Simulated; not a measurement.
Input and command of a calculation (plane waves; scalar-relativistic PAW potentials unless the input names others):

```yaml
crystal:
  lattice:
    - [3.1936654383, 0.0, 0.0]
    - [-1.5968327191, 2.7657954008, 0.0]
    - [0.0, 0.0, 4.9879686793]
  atoms:
    - { symbol: Ag, position: [0.6666666667, 0.3333333333, 0.2886784363] }
    - { symbol: Ag, position: [0.3333333333, 0.6666666667, 0.7113215637] }
    - { symbol: O, position: [0.0, 0.0, 0.0] }
basis:
  ecutwfc: 420
kpoints:
  mp_grid: { grid: [9, 9, 6], kspacing: 0.3 }
hamiltonian:
  xc: pbe0
scf:
  occupations: { method: gaussian, width: 0.1 }
  max_iter: 60
output:
  forces: true
  eigenvalues: true
  stress: true
```

```bash
dft run input.yaml --threads 2 --pin off --max-ram 5120MiB --backend cpu --events-out ev --progress --plain --runs-dir out
```

Problem. What is wrong with this input?

Solution. The program refuses it, because of a mesh typed together with a spacing (kpoints.mp_grid.kspacing: not typed → 0.3). Without that key it is accepted.

Abridged log:
```
Error: invalid value for `kpoints.mp_grid.kspacing`: mutually exclusive with `grid` — set one or the other
```

Cost: 1 run of about 0.016 core-minutes, on Intel Xeon Platinum 8259CL (Skylake/Cascade Lake) (shared hosts).